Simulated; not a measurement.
Level of theory: DFT PBE, scalar-relativistic, plane waves, PAW. All cells share a 420 eV cutoff and Γ-centred k meshes spaced at most about 0.3 Å⁻¹ (2π included). No spin polarisation.

Each guess is relaxed in cell and atoms at zero pressure, on a coarse mesh first where it starts far from rest and then on a converged one. The steps can't lower the symmetry of the start, but it can rise. Energies are static (0 K, no zero-point motion).

This guess for KF isn't its lowest structure:

Space group R3m:H (No. 160). a = 4.345 Å, b = 4.345 Å, c = 10.723 Å, α = 90.00°, β = 90.00°, γ = 120.00°
```tsv
atom	site	symmetry	x	y	z
K	3a	3m	0.0000	0.0000	0.2488
F	3a	3m	0.0000	0.0000	0.0000
```

**Question.** What does it relax into?

**Answer.** R3m at 29.2 Å³/atom → F-43m (zinc blende type) at 26.4 Å³/atom. Conventional cell: a = 5.953 Å. Around K lie 4 F at 2.58 Å; around F lie 4 K at 2.58 Å.

```cif
data_structure
_symmetry_space_group_name_H-M 'F-43m'
_symmetry_Int_Tables_number 216
_cell_length_a 5.9527
_cell_length_b 5.9527
_cell_length_c 5.9527
_cell_angle_alpha 90.000
_cell_angle_beta 90.000
_cell_angle_gamma 90.000
_cell_volume 210.93
loop_
_atom_site_label
_atom_site_type_symbol
_atom_site_symmetry_multiplicity
_atom_site_Wyckoff_symbol
_atom_site_fract_x
_atom_site_fract_y
_atom_site_fract_z
_atom_site_occupancy
K1 K 4 c 0.25000 0.25000 0.25000 1
F1 F 4 b 0.50000 0.00000 0.00000 1
```

**Question.** How far does this end lie above the lowest form of KF relaxed in the same way, and what is that form?

**Answer.** It lies 85 meV/atom above the lowest of the 8 forms computed, a structure that the Crystallography Open Database (COD) lists, of the rock salt type. Space group Fm-3m (No. 225), cubic, a = 5.419 Å. K has 6 F at 2.71 Å; F is surrounded by 6 K at 2.71 Å. That form has 19.9 Å³/atom and a gap of 5.97 eV on its mesh; the guess's end has 5.06 eV. Counting F atoms around K (those within 1.25 times the shortest such distance or 1.15 times the sum of covalent radii), the guess's end has K 4 and the lowest form has K 6.

Kohn–Sham gaps at this level usually fall short of measured ones. Some structure types and database cells were kept out of the candidates from the start, so a known form may be missing.
